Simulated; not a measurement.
## Alloying Ga₂AsP with Sb

Level of theory: DFT PBEsol, scalar-relativistic, plane waves, PAW. Settings: 420 eV cutoff, 6×6×6 k-mesh, Gaussian smearing of 0.10 eV, no spin polarisation.

Starting point, cell and atoms relaxed:

```xyz
12
Lattice="0.0000 -6.7934 0.0000 5.8832 -3.3967 0.0000 0.0000 -2.2645 6.4086" Properties=species:S:1:pos:R:3 pbc="T T T"
Ga    3.9222   -9.0578    6.3606
Ga    1.9611   -5.6611    6.3606
Ga    5.8832   -5.6611    6.3606
Ga    3.9222   -4.5289    3.2539
Ga    1.9611   -7.9256    3.2539
Ga    5.8832   -7.9256    3.2539
P     3.9222   -4.5289    5.6097
P     1.9611   -7.9256    5.6097
P     5.8832   -7.9256    5.6097
As    3.9222   -6.7934    2.3995
As    1.9611   -3.3967    2.3995
As    0.0000   -6.7934    2.3995
```

Sb takes some of the 3 P sites (atoms counted from 1 in the order above); cell and atoms are relaxed within the symmetry of each ordered start. The mixing energy is per mixed site over the two end members in this structure and cell, which needn't be the stable phases, so a gain doesn't show that the mixture is stable. These are small ordered cells, not random alloys. Gaps are Kohn–Sham gaps, read on the k-mesh where the zone wasn't searched.

Spin-orbit coupling is left out, which matters for the bands and energies of heavy elements.

Question: Give the relaxed cell with Sb on sites 7.

Answer:
```xyz
12
Lattice="0.0000 -6.9239 -0.0056 5.9997 -3.4619 -0.0028 0.0000 -2.3027 6.5286" Properties=species:S:1:pos:R:3 pbc="T T T"
Ga    3.9998   -9.0734    6.5292
Ga    1.8315   -5.8441    6.5165
Ga    6.1681   -5.8441    6.5165
Ga    3.9998   -4.6026    3.1415
Ga    2.0084   -8.0774    3.3225
Ga    5.9911   -8.0774    3.3225
Sb    3.9998   -4.6167    5.7202
P     2.0166   -8.0716    5.7096
P     5.9829   -8.0716    5.7096
As    3.9998   -6.9253    2.4440
As    1.9553   -3.4572    2.4414
As    0.0446   -6.9192    2.4386
```
Mixing energy 2.0 meV/site, space group Cm (8).

Cost: 4 runs of about 52 core-minutes in all, on Arm Neoverse V2 (shared hosts).